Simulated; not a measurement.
AlN (P6_3mc), a film clamped to a substrate

Method: DFT PBEsol, scalar-relativistic, plane waves, PAW. The runs took a 420 eV cutoff, a Γ-centred 12×12×6 mesh and Gaussian smearing (0.05 eV). No spin polarisation. Energies are free energies at this smearing, counted from the undisturbed cell; pressure is positive in compression.

The starting cell (relaxed at this level):

```xyz
4
Lattice="3.1137 0.0000 0.0000 -1.5568 2.6965 0.0000 0.0000 0.0000 4.9834" Properties=species:S:1:pos:R:3 pbc="T T T"
Al    0.0000    1.7977    0.0075
Al    1.5568    0.8988    2.4992
N     0.0000    1.7977    1.9111
N     1.5568    0.8988    4.4028
```

The cell (4 atoms, V0 = 41.84 Å³) is strained by p along both x and y and by q along z, fractional coordinates fixed. τp = (1/V0) ∂E/∂p = (σxx + σyy)(1 + p)(1 + q) and τq = (1/V0) ∂E/∂q = σzz(1 + p)², with tension positive.

| p | q | ΔE (meV/atom) | τp (GPa) | τq (GPa) |
| --- | --- | --- | --- | --- |
| 0.000 | 0.000 | 0.00 | -0.04 | -0.02 |
| -0.040 | 0.000 | 64.78 | -52.43 | -5.60 |
| 0.040 | 0.000 | 51.45 | 37.26 | 4.93 |
| 0.000 | -0.040 | 25.89 | -5.74 | -20.86 |
| 0.000 | 0.040 | 20.95 | 4.77 | 15.27 |

Task: Get the second derivatives of the energy density.

Result: Central differences give A = ∂τp/∂p = 1121 GPa (C11 + C22 + 2 C12), C = ∂τq/∂q = 452 GPa (C33) and the cross term B = ∂τq/∂p = 132 GPa (C13 + C23); ∂τp/∂q = 131 GPa must equal B, and any difference shows higher-order terms. Steps this large leave an error of some per cent of A or C in all of these, which can swamp a small B. The ions are clamped.

Task: A film of this crystal grows with z along the normal on a substrate that imposes p. How does its thickness respond, and what does the misfit cost?

Result: Count p and q from the stress-free cell. A free surface needs τq = 0, so q = −(B/C) p = -0.29 p. The energy density left is (A − B²/C) p²/2 = M p², with the biaxial modulus M = 541 GPa; a misfit of 1 % costs 3.53 meV/atom, against 3.66 meV/atom if the thickness were held.

At p = 0.080 the energies along q are 239.4 (q = -0.080), 183.1 (q = -0.040), 184.6 (q = 0.000), 228.0 (q = 0.040), 301.6 (q = 0.080) meV/atom.

Task: Does the linear rule hold at this misfit?

Result: A parabola through the lowest point and its neighbours has its minimum at q = -0.021, 176.6 meV/atom. With the stress left in the starting cell, τp0 and τq0, linear elasticity gives q = −(τq0 + Bp)/C = -0.023 and E = V0(τp0 p + τq0 q + Ap²/2 + Bpq + Cq²/2)/N = 226.0 meV/atom. The energies differ by more than a tenth, so the quadratic law fails here: the gap holds the anharmonic part, with some error from the wide steps. Cubic terms also shift the vertex of so wide a parabola.

Forces appear on the atoms along this scan, and letting them relax would lower the energy and soften the response.

Cost: 25 runs of about 1.7 core-minutes in all, on Intel Xeon Processor @ 2.70GHz (shared hosts).

The clamped film gains little from adjusting its thickness: freeing the normal direction lowers the cost of a 1 % misfit only from 3.66 to 3.53 meV/atom, because the cross term is small beside the stiffness along z. This coupling is weaker than is well known for wurtzite AlN, most likely because the internal coordinate is frozen. Al–N bonds resist stretching far more than the tetrahedral angles resist bending, and a shift of the Al and N sublattices against each other would let angles take up more of the strain. Such a shift should strengthen the thickness response even as it lowers the biaxial modulus.

Along both strain paths compression costs more than equal extension, as expected from steep short-range repulsion and the weakening of stretched polar-covalent bonds. The same asymmetry explains why the quadratic law overestimates the energy at large tensile misfit; under equally large compression it would probably err the other way. Whether a film would stay coherent at such misfit, rather than relax through dislocations or cracks, remains open.
